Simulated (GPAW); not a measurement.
Runs of GPAW 26.7.0 on BP. It takes space group F-43m (No. 216, cubic). The conventional cell has a = 4.538 Å, b = 4.538 Å, c = 4.538 Å, α = 90.00°, β = 90.00°, γ = 90.00°. P (site symmetry -43m) has 4 B at 1.97 Å as nearest neighbours. B (site symmetry -43m) is surrounded by 4 P at 1.97 Å. 

| task | level | potentials or basis | cell | k mesh | cutoff (eV) | maxiter | optimizer | fmax | max steps | convergence | gap on the mesh (eV) | pressure (GPa) |
| --- | --- | --- | --- | --- | --- | --- | --- | --- | --- | --- | --- | --- |
| relaxation of cell and atoms | PBEsol | PAW data sets generated in the run's folder for this functional, pw | relaxed | 10 × 10 × 10 | 800 | 150 | BFGS | 0.02 eV/Å | 60 | density=1e-05 forces=0.0001 | 1.12 | 0.0 |
| relaxation of cell and atoms | PBEsol | PAW data sets generated in the run's folder for this functional, pw | relaxed to 10 GPa | 10 × 10 × 10 | 800 | 150 | BFGS | 0.02 eV/Å | 60 | density=1e-05 forces=0.0001 | 1.05 | 10.0 |
| single point | PBE0 | GPAW PAW data sets (gpaw-data 1.2.1), pw | as given | 8 × 8 × 8 | 600 | 60 | - | - | - | - | (b) | - |
| relaxation of cell and atoms | PBEsol | PAW data sets generated in the run's folder for this functional, pw | relaxed to 2 GPa | 10 × 10 × 10 | 800 | 150 | BFGS | 0.02 eV/Å | 60 | density=1e-05 forces=0.0001 | 1.11 | 2.1 |
| relaxation of cell and atoms | PBEsol | PAW data sets generated in the run's folder for this functional, pw | relaxed to 30 GPa | 10 × 10 × 10 | 800 | 150 | BFGS | 0.02 eV/Å | 60 | density=1e-05 forces=0.0001 | (a) | 29.8 |

Alike in all rows: no spin polarisation; smearing fermi-dirac 0.05 eV.

Question: Fill in the values left out.

Answer: (a) 0.93; (b) 2.69.

Caveats: the real-space grid changes only in steps as the cell moves (some runs); the PAW data sets were made with another functional, which shifts forces and pressure a little (some runs).

A k mesh can miss the band edges.

Wall-clock times with 2 atoms in the input: PBEsol cell relaxation (4 runs), 29 to 40 s each on one thread of Arm Neoverse V2; PBE0 single point, 33 min on 8 MPI ranks of Arm Neoverse V1. This isn't a like-for-like benchmark. The hosts were shared with other jobs.
